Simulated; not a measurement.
The system is LuSb.

```
Lu Sb
1.0
     0.00000    3.03933    3.03933
     3.03933    0.00000    3.03933
     3.03933    3.03933    0.00000
Lu Sb
1 1
Direct
  0.00000 0.00000 0.00000
  0.50000 0.50000 0.50000
```

The cell is a database's computed one.

* Program: an electronic-structure code
* Task: relaxation of cell and atoms
* Functional: BLYP
* Dispersion: D3(BJ)
* Potentials or basis: built-in PAW
* Cutoff: 420 eV (not typed: the program's choice for these potentials)
* k mesh: 8 × 8 × 8
* Occupations: fermi-dirac, width 0.05 eV
* Spin: no spin polarisation

At the start: volume 28.08 Å³/atom.

Problem. How do energy, volume and symmetry change on relaxing?

Solution. It ends after 5 steps and the volume is 27.00 Å³/atom (-3.8 %); space group Fm-3m (No. 225, to 0.05 Å).

Step by step:
```tsv
step	energy change (eV)	largest force (eV/Å)	volume (Å³)
1	0.0000	0.0000	56.15
2	-0.0062	0.0000	52.31
3	-0.0178	0.0000	54.10
4	-0.0178	0.0000	54.01
5	-0.0173	0.0000	54.01
```

Final structure:
```
Lu Sb
1.0
     0.00000    3.00010    3.00010
     3.00010    0.00000    3.00010
     3.00010    3.00010    0.00000
Lu Sb
1 1
Direct
  0.00000 0.00000 0.00000
  0.50000 0.50000 0.50000
```

Caveat: the plane-wave basis is chosen anew once the cell has moved, so the energies of steps on either side of that aren't comparable; the PAW data sets come from PBE, with cores solved anew for the run's functional, which leaves a small shift of forces and pressure.

The BLYP+D3(BJ) cell relaxation behind this (2 atoms in its input) took 4 s on 2 threads of Intel Xeon Platinum 8488C (Sapphire Rapids), with a peak memory of 0.43 GiB. The command was `dft run input.yaml --threads 2 --pin off --max-ram 5632MiB --backend cpu --events-out ev --progress --plain --runs-dir out`. The host was shared, so the time is rough. The program was a development build.
